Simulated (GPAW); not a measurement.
# Ge (Fd-3m) in GPAW: further runs

The runs below take Ge through relaxation of cell and atoms, single point, with RPBE, revPBE, BLYP, PBE.

Program: GPAW 26.7.0. These are calculated values, not measurements. Logs are shortened: lines on timing, memory, paths and dates and some standing lists are left out, and cuts for length are marked. The log counts tension as positive stress, the text compression.

**What was measured.**

“Temperature-dependent photoluminescence in Ge: experiment and theory”, 2020, arxiv:2003.00143 reports, for a bulk crystal of Ge at 0 K: band gap 0.744 eV (indirect).

“Electronic and optical properties of SixGe1-x-ySny alloys lattice-matched to Ge”, 2021, arxiv:2109.02782 reports, for a bulk crystal of Ge at 300 K: band gap 0.807 eV (direct).

The runs below are set against these values where they give the same quantity.

### 1 The structure

It takes space group Fd-3m (No. 227, cubic). The conventional cell has a = 5.658 Å, b = 5.658 Å, c = 5.658 Å, α = 90.00°, β = 90.00°, γ = 90.00°. Ge (site symmetry -43m) has 4 Ge at 2.45 Å as nearest neighbours.

### 2 Relaxation of cell and atoms, RPBE

File run.py:

```python
from ase.filters import FrechetCellFilter
from ase.io import read, write
from ase.optimize import FIRE
from gpaw import GPAW, PW

atoms = read('Ge.xyz')

calc = GPAW(mode=PW(600),
            xc='RPBE',
            kpts={'size': (8, 8, 8), 'gamma': True},
            occupations={'name': 'fermi-dirac', 'width': 0.05},
            nbands=11,
            convergence={'density': 1e-05, 'forces': 0.0001},
            maxiter=150,
            txt='gpaw.txt')
atoms.calc = calc
opt = FIRE(FrechetCellFilter(atoms), trajectory='relax.traj', logfile='-')
done = opt.run(fmax=0.02, steps=60)
calc.write('gs.gpw')
write('result.traj', atoms)
print('Converged:', done)
print('Cell:', atoms.cell.cellpar().round(4))
print('Volume:', round(atoms.get_volume(), 4))
print(atoms.get_scaled_positions().round(5))
```

File Ge.xyz:

```xyz
2
Lattice="0.0000000000 2.8289100000 2.8289100000 2.8289100000 0.0000000000 2.8289100000 2.8289100000 2.8289100000 0.0000000000" Properties=species:S:1:pos:R:3 pbc="T T T"
Ge     4.2433650000      4.2433650000      4.2433650000
Ge     2.8289100000      2.8289100000      2.8289100000
```

Potentials or basis: the program's PAW data sets (release 1.2.1) made for this functional, pw.

Launch:

```console
OMP_NUM_THREADS=1 python run.py
```

gpaw.txt:

```text
__  _  _
 | _ |_)|_||  |
 |__||  | ||/\| - 26.7.0

Input parameters:
  mode=PW(ecut=600.0),
  convergence={'density': 1e-05, 'forces': 0.0001},
  kpts=MonkhorstPack(size=(8, 8, 8), gamma=True),
  maxiter=150,
  nbands=11,
  occupations=Occupations(name='fermi-dirac', width=0.05),
  xc=XC(name='RPBE')

Diagonalizing LCAO Hamiltonian
Converting LCAO to pw mode

           Ge

       Ge

Atoms  # Å, Bohr magnetons
|   | symbol |        x |        y |        z |    initial magnetic moments |
|---|--------|----------|----------|----------|-----------------------------|
| 0 |     Ge | 4.243365 | 4.243365 | 4.243365 | ( 0.0000,  0.0000,  0.0000) |
| 1 |     Ge | 2.828910 | 2.828910 | 2.828910 | ( 0.0000,  0.0000,  0.0000) |

Unit cell  # Å
| periodic |        x |        y |        z |  lengths |    angles |
|----------|----------|----------|----------|----------|-----------|
|      yes | 0.000000 | 2.828910 | 2.828910 | 4.000683 | 60.000000 |
|      yes | 2.828910 | 0.000000 | 2.828910 | 4.000683 | 60.000000 |
|      yes | 2.828910 | 2.828910 | 0.000000 | 4.000683 | 60.000000 |

Number of symmetries: 24
Symmetry operations  # r_c * U_cc + t_c -> r_c
|    | kind |            matrix            |
|----|------|------------------------------|
|  0 |  E   |  1, 0, 0,  0, 1, 0,  0, 0, 1 |
|  1 |  σ   |  1, 0, 0,  0, 0, 1,  0, 1, 0 |
|  2 |  σ   |  1, 0,-1,  0, 1,-1,  0, 0,-1 |
|  3 |  C3  |  1, 0,-1,  0, 0,-1,  0, 1,-1 |
|  4 |  C3  |  1,-1, 0,  0,-1, 1,  0,-1, 0 |
|  5 |  σ   |  1,-1, 0,  0,-1, 0,  0,-1, 1 |
|  6 |  σ   |  0, 1, 0,  1, 0, 0,  0, 0, 1 |
|  7 |  C3  |  0, 1, 0,  0, 0, 1,  1, 0, 0 |
|  8 |  C2  |  0, 1,-1,  1, 0,-1,  0, 0,-1 |
[... 156 lines left out ...]
Eigenvalues  # (at kpt = [0.000, 0.000, 0.000])
| band index |      eig [eV] | occ [0-2] |
|------------|---------------|-----------|
|          0 |        -6.640 |     2.000 |
|          1 |         6.087 |     1.804 |
|          2 |         6.087 |     1.804 |
|          3 |         6.087 |     1.804 |
|          4 |         6.284 |     0.303 |
|          5 |         8.652 |     0.000 |
|          6 |         8.652 |     0.000 |
|          7 |         8.652 |     0.000 |
|          8 |        12.737 |     0.000 |
|          9 |        15.434 |     0.000 |
|         10 |        15.435 |     0.000 |

Gap: 0.197 eV
Transition (v -> c):
  (s=0, k=0, n=3, [0.00, 0.00, 0.00]) -> (s=0, k=0, n=4, [0.00, 0.00, 0.00])
No difference between direct/indirect transitions

Stress tensor  # eV/Ang^3
|         x |         y |         z |
|-----------|-----------|-----------|
| -0.035598 |  0.000000 |  0.000000 |
|  0.000000 | -0.035598 |  0.000000 |
|  0.000000 |  0.000000 | -0.035598 |

Forces  # eV/Ang
|       x |        y |        z |
|---------|----------|----------|
| 0.00000 | -0.00000 | -0.00000 |  # Ge   0
| 0.00000 |  0.00000 |  0.00000 |  # Ge   1

Interpolating wave functions to new cell

           Ge
[... 184 lines left out ...]
Eigenvalues  # (at kpt = [0.000, 0.000, 0.000])
| band index |      eig [eV] | occ [0-2] |
|------------|---------------|-----------|
|          0 |        -6.677 |     2.000 |
|          1 |         5.958 |     1.620 |
|          2 |         5.958 |     1.620 |
|          3 |         5.958 |     1.620 |
|          4 |         6.043 |     0.873 |
|          5 |         8.518 |     0.000 |
|          6 |         8.518 |     0.000 |
|          7 |         8.518 |     0.000 |
|          8 |        12.582 |     0.000 |
|          9 |        15.276 |     0.000 |
|         10 |        15.276 |     0.000 |

Gap: 0.085 eV
Transition (v -> c):
  (s=0, k=0, n=3, [0.00, 0.00, 0.00]) -> (s=0, k=0, n=4, [0.00, 0.00, 0.00])
No difference between direct/indirect transitions

Stress tensor  # eV/Ang^3
|         x |         y |         z |
|-----------|-----------|-----------|
| -0.029751 | -0.000000 | -0.000000 |
| -0.000000 | -0.029751 |  0.000000 |
| -0.000000 |  0.000000 | -0.029751 |
[... 212 lines left out ...]
Stress tensor  # eV/Ang^3
|         x |         y |         z |
|-----------|-----------|-----------|
| -0.019768 |  0.000000 |  0.000000 |
|  0.000000 | -0.019768 | -0.000000 |
|  0.000000 | -0.000000 | -0.019768 |

Forces  # eV/Ang
|        x |       y |       z |
|----------|---------|---------|
| -0.00000 | 0.00000 | 0.00000 |  # Ge   0
|  0.00000 | 0.00000 | 0.00000 |  # Ge   1

Interpolating wave functions to new cell

           Ge
[... 221 lines left out ...]
Atoms  # Å, Bohr magnetons
|   | symbol |        x |        y |        z |    initial magnetic moments |
|---|--------|----------|----------|----------|-----------------------------|
| 0 |     Ge | 4.380974 | 4.380974 | 4.380974 | ( 0.0000,  0.0000,  0.0000) |
| 1 |     Ge | 2.920649 | 2.920649 | 2.920649 | ( 0.0000,  0.0000,  0.0000) |

Unit cell  # Å
| periodic |         x |         y |        z |  lengths |    angles |
|----------|-----------|-----------|----------|----------|-----------|
|      yes | -0.000000 |  2.920649 | 2.920649 | 4.130422 | 60.000000 |
|      yes |  2.920649 | -0.000000 | 2.920649 | 4.130422 | 60.000000 |
|      yes |  2.920649 |  2.920649 | 0.000000 | 4.130422 | 60.000000 |

Number of symmetries: 24
Symmetry operations  # r_c * U_cc + t_c -> r_c
|    | kind |            matrix            |
|----|------|------------------------------|
|  0 |  E   |  1, 0, 0,  0, 1, 0,  0, 0, 1 |
|  1 |  σ   |  1, 0, 0,  0, 0, 1,  0, 1, 0 |
|  2 |  σ   |  1, 0,-1,  0, 1,-1,  0, 0,-1 |
|  3 |  C3  |  1, 0,-1,  0, 0,-1,  0, 1,-1 |
|  4 |  C3  |  1,-1, 0,  0,-1, 1,  0,-1, 0 |
|  5 |  σ   |  1,-1, 0,  0,-1, 0,  0,-1, 1 |
|  6 |  σ   |  0, 1, 0,  1, 0, 0,  0, 0, 1 |
|  7 |  C3  |  0, 1, 0,  0, 0, 1,  1, 0, 0 |
|  8 |  C2  |  0, 1,-1,  1, 0,-1,  0, 0,-1 |
[... 170 lines left out ...]
No gap
No difference between direct/indirect transitions

Stress tensor  # eV/Ang^3
|         x |         y |        z |
|-----------|-----------|----------|
|  0.003562 | -0.000000 | 0.000000 |
| -0.000000 |  0.003562 | 0.000000 |
|  0.000000 |  0.000000 | 0.003562 |

Forces  # eV/Ang
|       x |       y |        z |
|---------|---------|----------|
| 0.00000 | 0.00000 |  0.00000 |  # Ge   0
| 0.00000 | 0.00000 | -0.00000 |  # Ge   1

Interpolating wave functions to new cell

           Ge
[... 153 lines left out ...]
SCF iterations
|iter     | |      energy | eigst |  dens |force |
|---------|-|-------------|-------|-------|------|
|iter:   1| |   -8.356243 | -5.66 |       |      |
|iter:   2| |   -8.356242 | -8.28c| -3.54 |      |
|iter:   3| |   -8.356240c| -7.16 | -3.57 |      |
|iter:   4| |   -8.356240c| -7.98c| -4.29 |      |
|iter:   5| |   -8.356240c| -8.44c| -4.73 |      |
|iter:   6| |   -8.356240c| -8.94c| -5.77c|      |
|iter:   7| |   -8.356240c| -9.63c| -6.18c|-16.19c|
[... 206 lines left out ...]
SCF iterations
|iter     | |      energy | eigst |  dens |force |
|---------|-|-------------|-------|-------|------|
|iter:   1| |   -8.356356 | -5.09 |       |      |
|iter:   2| |   -8.356355 | -7.70c| -3.25 |      |
|iter:   3| |   -8.356345c| -6.60 | -3.28 |      |
|iter:   4| |   -8.356344c| -7.41c| -3.99 |      |
|iter:   5| |   -8.356344c| -7.89c| -4.46 |      |
|iter:   6| |   -8.356344c| -8.39c| -5.50c|      |
|iter:   7| |   -8.356344c| -9.08c| -5.91c|-16.25c|
[... 34 lines left out ...]
No gap
No difference between direct/indirect transitions

Stress tensor  # eV/Ang^3
|        x |         y |         z |
|----------|-----------|-----------|
| 0.003239 |  0.000000 |  0.000000 |
| 0.000000 |  0.003239 | -0.000000 |
| 0.000000 | -0.000000 |  0.003239 |

Forces  # eV/Ang
|        x |        y |       z |
|----------|----------|---------|
|  0.00000 |  0.00000 | 0.00000 |  # Ge   0
| -0.00000 | -0.00000 | 0.00000 |  # Ge   1
[... 420 lines left out ...]
Stress tensor  # eV/Ang^3
|         x |        y |         z |
|-----------|----------|-----------|
|  0.002521 | 0.000000 | -0.000000 |
|  0.000000 | 0.002521 |  0.000000 |
| -0.000000 | 0.000000 |  0.002521 |

Forces  # eV/Ang
|        x |       y |        z |
|----------|---------|----------|
| -0.00000 | 0.00000 | -0.00000 |  # Ge   0
| -0.00000 | 0.00000 |  0.00000 |  # Ge   1

Interpolating wave functions to new cell

           Ge
[... 435 lines left out ...]
Atoms  # Å, Bohr magnetons
|   | symbol |        x |        y |        z |    initial magnetic moments |
|---|--------|----------|----------|----------|-----------------------------|
| 0 |     Ge | 4.369178 | 4.369178 | 4.369178 | ( 0.0000,  0.0000,  0.0000) |
| 1 |     Ge | 2.912786 | 2.912786 | 2.912786 | ( 0.0000,  0.0000,  0.0000) |

Unit cell  # Å
| periodic |        x |        y |         z |  lengths |    angles |
|----------|----------|----------|-----------|----------|-----------|
|      yes | 0.000000 | 2.912786 |  2.912786 | 4.119301 | 60.000000 |
|      yes | 2.912786 | 0.000000 |  2.912786 | 4.119301 | 60.000000 |
|      yes | 2.912786 | 2.912786 | -0.000000 | 4.119301 | 60.000000 |

Number of symmetries: 24
Symmetry operations  # r_c * U_cc + t_c -> r_c
|    | kind |            matrix            |
|----|------|------------------------------|
|  0 |  E   |  1, 0, 0,  0, 1, 0,  0, 0, 1 |
|  1 |  σ   |  1, 0, 0,  0, 0, 1,  0, 1, 0 |
|  2 |  σ   |  1, 0,-1,  0, 1,-1,  0, 0,-1 |
|  3 |  C3  |  1, 0,-1,  0, 0,-1,  0, 1,-1 |
|  4 |  C3  |  1,-1, 0,  0,-1, 1,  0,-1, 0 |
|  5 |  σ   |  1,-1, 0,  0,-1, 0,  0,-1, 1 |
|  6 |  σ   |  0, 1, 0,  1, 0, 0,  0, 0, 1 |
|  7 |  C3  |  0, 1, 0,  0, 0, 1,  1, 0, 0 |
|  8 |  C2  |  0, 1,-1,  1, 0,-1,  0, 0,-1 |
[... 190 lines left out ...]
Atoms  # Å, Bohr magnetons
|   | symbol |        x |        y |        z |    initial magnetic moments |
|---|--------|----------|----------|----------|-----------------------------|
| 0 |     Ge | 4.366166 | 4.366166 | 4.366166 | ( 0.0000,  0.0000,  0.0000) |
| 1 |     Ge | 2.910777 | 2.910777 | 2.910777 | ( 0.0000,  0.0000,  0.0000) |

Unit cell  # Å
| periodic |        x |        y |         z |  lengths |    angles |
|----------|----------|----------|-----------|----------|-----------|
|      yes | 0.000000 | 2.910777 |  2.910777 | 4.116461 | 60.000000 |
|      yes | 2.910777 | 0.000000 |  2.910777 | 4.116461 | 60.000000 |
|      yes | 2.910777 | 2.910777 | -0.000000 | 4.116461 | 60.000000 |

Number of symmetries: 24
Symmetry operations  # r_c * U_cc + t_c -> r_c
|    | kind |            matrix            |
|----|------|------------------------------|
|  0 |  E   |  1, 0, 0,  0, 1, 0,  0, 0, 1 |
|  1 |  σ   |  1, 0, 0,  0, 0, 1,  0, 1, 0 |
|  2 |  σ   |  1, 0,-1,  0, 1,-1,  0, 0,-1 |
|  3 |  C3  |  1, 0,-1,  0, 0,-1,  0, 1,-1 |
|  4 |  C3  |  1,-1, 0,  0,-1, 1,  0,-1, 0 |
|  5 |  σ   |  1,-1, 0,  0,-1, 0,  0,-1, 1 |
|  6 |  σ   |  0, 1, 0,  1, 0, 0,  0, 0, 1 |
|  7 |  C3  |  0, 1, 0,  0, 0, 1,  1, 0, 0 |
|  8 |  C2  |  0, 1,-1,  1, 0,-1,  0, 0,-1 |
[... 172 lines left out ...]
Stress tensor  # eV/Ang^3
|         x |         y |         z |
|-----------|-----------|-----------|
|  0.000167 | -0.000000 | -0.000000 |
| -0.000000 |  0.000167 | -0.000000 |
| -0.000000 | -0.000000 |  0.000167 |

Forces  # eV/Ang
|       x |        y |        z |
|---------|----------|----------|
| 0.00000 |  0.00000 | -0.00000 |  # Ge   0
| 0.00000 | -0.00000 |  0.00000 |  # Ge   1

# Writing to gs.gpw (mode='')
```

Wall time 1.8 min (1 thread of Arm Neoverse V1, shared host); peak memory 0.24 GiB.

What came out:

```
Free energy                            : -8.3576 eV
Relaxed volume                         : 24.66 Å³/atom
Relaxed cell                           : a = 4.116 Å, b = 4.116 Å, c = 4.116 Å, α = 60.00°, β = 60.00°, γ = 60.00°
Space group after relaxing (to 0.05 Å) : Fd-3m (No. 227)
Energy gained by relaxing              : 33.4 meV/atom
Ionic steps                            : 13
Pressure after relaxing                : 0.0 GPa
Band gap on the k mesh                 : none (metal or under the smearing width)
```

Step by step:
```tsv
step	energy change (eV)	largest force (eV/Å)	pressure (GPa)	volume (Å³)
1	0.0000	0.0000	5.70	45.28
2	-0.0180	0.0000	4.77	45.83
3	-0.0437	0.0000	3.17	46.86
4	-0.0628	0.0000	1.25	48.25
5	-0.0660	0.0000	-0.57	49.83
6	-0.0660	0.0000	-0.55	49.81
7	-0.0661	0.0000	-0.52	49.78
8	-0.0663	0.0000	-0.47	49.73
9	-0.0664	0.0000	-0.40	49.67
10	-0.0666	0.0000	-0.33	49.60
11	-0.0667	0.0000	-0.24	49.51
12	-0.0668	0.0000	-0.14	49.43
13	-0.0669	0.0000	-0.03	49.32
```

Final structure:
```yaml
crystal:
  lattice:
    - [0.00000, 2.91078, 2.91078]
    - [2.91078, 0.00000, 2.91078]
    - [2.91078, 2.91078, 0.00000]
  atoms:
    - { symbol: Ge, position: [0.75000, 0.75000, 0.75000] }
    - { symbol: Ge, position: [0.50000, 0.50000, 0.50000] }
```

Caveat: the real-space grid changes only in steps as the cell moves; this crystal is a semiconductor, whose small gap the functional closes, so the metal is an error of the method.

(Part 1 of 4 ends here.)
